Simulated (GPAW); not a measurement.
Write an ASE script for GPAW 26.7.0 that does the following.

```
Task                : single point
Functional          : PBE
Potentials or basis : GPAW PAW data sets (gpaw-data 1.2.1)
Cutoff              : 600 eV
Basis               : pw
k mesh              : 8 × 8 × 8
Occupations         : fermi-dirac, width 0.05 eV
Spin                : no spin polarisation
Maxiter             : 150
```

Crystal: ScAs.

```
As Sc
1.0
     0.00000    2.73200    2.73200
     2.73200    0.00000    2.73200
     2.73200    2.73200    0.00000
As Sc
1 1
Direct
  0.50000 0.50000 0.50000
  0.00000 0.00000 0.00000
```

The input as run:

run.py

```python
from ase import Atoms
from ase.dft.bandgap import bandgap
from ase.io import write
from ase.units import GPa
from gpaw import GPAW, PW

atoms = Atoms(['As', 'Sc'],
              cell=[[0.0, 2.732, 2.732],
                    [2.732, 0.0, 2.732],
                    [2.732, 2.732, 0.0]],
              scaled_positions=[[0.5, 0.5, 0.5],
                                [0.0, 0.0, 0.0]],
              pbc=True)

calc = GPAW(mode=PW(600),
            xc='PBE',
            kpts={'size': (8, 8, 8), 'gamma': True},
            occupations={'name': 'fermi-dirac', 'width': 0.05},
            nbands=18,
            convergence={'density': 1e-05, 'energy': 1e-05},
            maxiter=150,
            txt='gpaw.txt')
atoms.calc = calc
energy = atoms.get_potential_energy()
forces = atoms.get_forces()
stress = atoms.get_stress()
calc.write('gs.gpw')
write('result.traj', atoms)
print(f'Energy: {energy:.6f} eV')
print('Forces (eV/A):')
print(forces.round(4))
print('Stress (GPa):', (stress / GPa).round(3))
print('Fermi level:', round(calc.get_fermi_level(), 4), 'eV')
print(f'Gap: {bandgap(calc)[0]:.4f} eV, direct: {bandgap(calc, direct=True)[0]:.4f} eV')
```

Potentials or basis: GPAW PAW data sets (gpaw-data 1.2.1), pw.

Command:

```sh
$ OMP_NUM_THREADS=1 python run.py
```

It gave:

```yaml
Pressure: 0.9 GPa
Band_gap_on_the_k_mesh: none (metal or under the smearing width)
```

Wall time 14 s on 1 thread of Intel(R) Xeon(R) 6975P-C (Granite Rapids), on a shared host, peak memory 0.16 GiB.
